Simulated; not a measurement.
Calculated with an electronic-structure code: MoRh₃, settings compared

Run with:

```bash
dft run input.yaml --threads 1 --pin off --max-ram 2560MiB --backend cpu --events-out ev --progress --plain --runs-dir out
```

The input file (plane waves):

```yaml
crystal:
  lattice:
    - [2.70112, 4.678472, 0.0]
    - [-2.70112, 4.678472, 0.0]
    - [0.0, 0.0, 4.307138]
  atoms:
    - { symbol: Mo, position: [0.3333, 0.3334, 0.25] }
    - { symbol: Mo, position: [0.6666, 0.6667, 0.75] }
    - { symbol: Rh, position: [0.833, 0.833, 0.25] }
    - { symbol: Rh, position: [0.167, 0.666, 0.75] }
    - { symbol: Rh, position: [0.334, 0.833, 0.25] }
    - { symbol: Rh, position: [0.167, 0.167, 0.75] }
    - { symbol: Rh, position: [0.833, 0.334, 0.25] }
    - { symbol: Rh, position: [0.666, 0.167, 0.75] }
  symmetry: { tolerance: 0.0003 }
kpoints:
  mp_grid: { grid: [4, 4, 4], shift: [0, 0, 0] }
magnetization:
  spin_polarized: false
scf:
  occupations: { method: gaussian, width: 0.0132 }
hamiltonian:
  pseudopotentials: { kind: paw }
  xc: r2scan
basis:
  ecutwfc: 500
output:
  forces: true
  stress: true
  eigenvalues: true
  write_density: true
  write_potential: true
  elf: true
  volumetric_format: npy
```

Origin of the cell: a database entry, scaled a little.

Output of this run (shortened):

```
Warning: the atoms were moved onto the symmetric positions of the space group found under crystal.symmetry.tolerance 3.0e-4 (fractional; no operation is sought that the atoms, as they stand i […]
Pseudopotentials: kind: paw
Pseudopotential: Mo, paw, valence charge 14, recommended cutoff 500 eV (meta_gga), Mo.paw
Pseudopotential: Rh, paw, valence charge 17, recommended cutoff 500 eV (meta_gga), Rh.paw
Functional definition: r2SCAN
  exchange = r2scan_x(k0 = k0, k1 = k1, a1 = a1)
  correlation = r2scan_c
Crystal: 8 atoms, lattice volume = 108.860 Å³
Basis set: ecut = 500 eV, 2763 PW (Γ), exchange–correlation on 160×160×128 points (64 copies of the dense FFT grid, shifted against one another)
Bands: 78, of which v1, the nominal top of the filled ones, is band 65 counted from 1 (64 counted from 0)
Symmetry: 24 space group operations
[… 8 lines left out …]
Initial density: superposition of atomic densities (neutral atoms: chi_scale 0, normalization atom), corrected by the library's trained network
Functional: x = r2scan, c = r2scan; τ floored in thin density (d = 2e-4 eV/Å³)
SCF iter   1: F=—  HF=-48428.862749 eV  Δρ=2.04e-2  dr2=8.71e-1  dr2_τ=1.61e-1  defer=23
SCF iter   2: F=—  HF=-48428.896691 eV  Δρ=1.82e-2  dr2=5.44e-1  dr2_τ=1.20e-1  defer=70
SCF iter   3: F=—  HF=-48428.868470 eV  Δρ=5.75e-3  dr2=1.21e-2  dr2_τ=1.02e-3  defer=70
SCF iter   4: F=—  HF=-48428.874282 eV  Δρ=1.07e-3  dr2=5.53e-4  dr2_τ=1.40e-4  defer=70
SCF iter   5: F=—  HF=-48428.874807 eV  Δρ=4.40e-4  dr2=1.32e-4  dr2_τ=1.12e-5  defer=70
SCF iter   6: F=—  HF=-48428.874905 eV  Δρ=9.93e-5  dr2=7.19e-6  dr2_τ=1.41e-6  defer=70
SCF iter   7: F=—  HF=-48428.874911 eV  Δρ=3.00e-5  dr2=1.27e-6  dr2_τ=1.44e-7  defer=70
SCF iter   8: F=—  HF=-48428.874911 eV  Δρ=9.21e-6  dr2=1.48e-7  dr2_τ=1.07e-8  defer=70
SCF iter   9: F=-48428.874912 eV  HF=-48428.874912 eV  Δρ=3.36e-6  dr2=2.04e-8  dr2_τ=9.46e-10
SCF 1 converged in 9 iterations: F = -48428.874912 eV  dr2 = 2.04e-8
SCF converged after 9 iterations
Free energy (F): -48428.874912 eV
Harris-Foulkes:  -48428.874912 eV  (|F-HF|=1.19e-8)
Internal energy: -48428.873637 eV  (E = F + TS)
E sigma→0 (E₀):  -48428.874274 eV
Entropy (-TS):   -0.001275 eV (-0.159 meV/atom)
Fermi energy:    23.198486 eV
--- Per-component energies (eV) ---
  E_band       = -623.677403
  E_kinetic    = 4330.063793
  E_local      = -10793.642806  (includes V_loc(G=0)·N_el)
  E_nonlocal   = 2411.225514
  E_hartree    = 3804.302099
  E_xc         = -1663.896690
  E_vxc        = -2407.302870  (∫ρ·V_xc dr)
  E_paw        = -28058.208443  (= ΣΔE_a)
  E_vpaw       = -1935.213400  (= ΣTr[D̂ρ^β])
  E_aug_tail   = 0.003964  (compensation charges beyond the density's cutoff)
  E_vtau       = 162.578084  (kinetic-family band-sum trace: ∫τ·v_τ [+ j·A + Jᵃ·Aᵃ] dr)
  E_ewald      = -18456.058905
  E_core_change = -2.662164  (= ΣΔE_core)
  E_smearing   = -0.001275  (= −TS)
  Σ components = -48428.874912   (vs F -48428.874912, Δ=0.00e0)
--- Forces (eV/Å), atoms counted from 1 ---
  atom   1  Mo     0.000000    -0.000000     0.000000
[… 2 lines left out …]
  atom   4  Rh     0.020495    -0.011833     0.000000
  atom   5  Rh     0.020495     0.011833     0.000000
  atom   6  Rh    -0.000000     0.023666     0.000000
  atom   7  Rh    -0.020495     0.011833     0.000000
  atom   8  Rh    -0.020495    -0.011833     0.000000
  max |Σ_I F_I| component: 1.21e-17 eV/Å
--- Stress (GPa, compression-positive) ---
        8.776620       0.000000       0.000000
       -0.000000       8.776620       0.000000
        0.000000       0.000000       9.188308
  P = ⅓ Tr σ = 8.9138 GPa (89.138 kbar)
```

The same input was run again with these changes:

1. `kpoints.mp_grid.shift` [0, 0, 0] → [0.5, 0.5, 0.5]; `scf.occupations.width` 0.0132 → 0.01
2. `basis.ecutrho_ratio` default → 9
3. `scf.lower_state_search` default → standard; `basis.ecutrho_ratio` default → 4
4. `scf.max_iter` default → 2

```tsv
run	end	SCF iterations	P (GPa)	max force component (eV/Å)	moment (μB)	ΔE(σ→0) (meV/atom)
base	converged	9	8.91	0.024	–	0
1	converged	9	8.98	0.130	–	7.66
2	converged	9	8.91	0.024	–	0.02
3	converged	9	8.91	0.024	–	0.00
4	SCF not converged	2	–	–	–	–
```

Energies are compared only where functional, datasets, charge and starting cell are the same.

Caveats of the base run: no moments, though an odd count or open d shells may carry them; the k mesh is coarse if the cell is a metal.

Run 1: the k mesh keeps only part of the crystal's symmetry.

The base run took 5.4 s on 1 thread of AMD EPYC 9R45 96-Core Processor (Zen 5), on a shared host, peak memory 0.7 GiB, from the program's own first density.
